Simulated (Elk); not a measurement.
One input, then a changed one: HfC

First run: DFT, LDA (Perdew-Wang), all-electron APW+lo, Dirac cores, scalar-relativistic bands (Elk 11.2.3 with local patches).

Command: `OMP_NUM_THREADS=1 elk` It took 16 s on 1 thread of Intel(R) Xeon(R) 6975P-C (Granite Rapids), on a shared host, peak memory 0.06 GiB.

```
tasks
  0
  10

xctype
  3

rgkmax
  7.0

gmaxvr
  12.0

lmaxapw
  8

lmaxo
  6

lmaxi
  3

nrmtscf
  1.5

nempty
  10

epspot
  1e-06

epsengy
  1e-05

maxscl
  120

lradstp
  4

swidth
  0.003

sppath
  './'

avec
  0.00000000000 4.39361323975 4.39361323975
  4.39361323975 0.00000000000 4.39361323975
  4.39361323975 4.39361323975 0.00000000000

atoms
  2
  'Hf.in'
  1
  0.500000000000 0.500000000000 0.500000000000   0.000 0.000 0.000
  'C.in'
  1
  0.000000000000 0.000000000000 0.000000000000   0.000 0.000 0.000

ngridk
  10 10 10

wplot
  150 100 1
  -0.45 0.75
```

The cell is entry 1539502 of the Crystallography Open Database, unrelaxed.

It converges in 18 loops, with a charge error of 0.0001 e.

The input is then changed:

```diff
# blocks are written on one line here
-tasks: 0 | 10
+tasks: 0
-lmaxapw: 8
+lmaxapw: 12
-ngridk: 10 10 10
-wplot: 150 100 1 | -0.45 0.75
+ngridk: 6 6 6
```

Problem. Predict the outcome of the changed run.

Solution. It converges in 18 loops, with a total energy (smearing term included) +12.8 meV/atom against the first run's, with a charge error of 0.0001 e. More than one line changes, and not each need have an effect.
